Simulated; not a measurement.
Runs of the program on InAg3. The structure is cubic, space group Pm-3m (No. 221). Conventional cell: a = 4.144 Å, b = 4.144 Å, c = 4.144 Å, α = 90.00°, β = 90.00°, γ = 90.00°. In (site symmetry m-3m) has 12 Ag at 2.93 Å as nearest neighbours. Ag (site symmetry 4/mmm) is surrounded by 4 In at 2.93 Å and 8 Ag at 2.93 Å.

```tsv
task	level	spin	k mesh	cutoff (eV)	points for each segment of the path	atoms under strain	gap on the mesh (eV)	pressure (GPa)	V0 of scaled cells (Å³/atom)	B0 (GPa)
phonons	PBEsol	off	6 × 6 × 6	420	-	-	none	-	-	-
equation of state	LDA	off	7 × 7 × 7	420	-	-	-	-	17.05	122
band structure	PBEsol	SOC, no magnetisation	7 × 7 × 7	420	14	-	none	-0.6	-	-
equation of state	r2SCAN	off	7 × 7 × 7	500	-	-	-	-	(a)	92
elastic constants	PBEsol	off	6 × 6 × 6	420	-	clamped	none	-0.6	-	-
```

Alike in all rows: potentials or basis built-in PAW; cell as given; smearing fermi-dirac 0.05 eV.

Question: Fill in the values left out.

Answer: (a) 18.33.

Caveats: the PAW data sets come from PBE, with cores solved anew for the run's functional, which leaves a small shift of forces and pressure (some runs); the PAW data sets were made with another functional, which shifts forces and pressure a little (some runs); elastic constants of metals need much finer meshes, so these are rough (some runs).

A k mesh can miss the band edges, and rows without SOC leave out spin-orbit coupling on Ag, In.

A gap of «none» marks a metal or a gap under the smearing width.

Wall time of the runs: LDA equation of state (4 atoms), 12 s; PBEsol elastic-constant run (4 atoms), 13 s; r2SCAN equation of state (4 atoms), 26 s; PBEsol phonon run, 33 s; PBEsol band structure with spin-orbit coupling (4 atoms), 37 s. They ran on 2 threads of AMD EPYC 7R13 (Zen 3). This isn't a like-for-like benchmark. The hosts were shared, and the program was a development build.
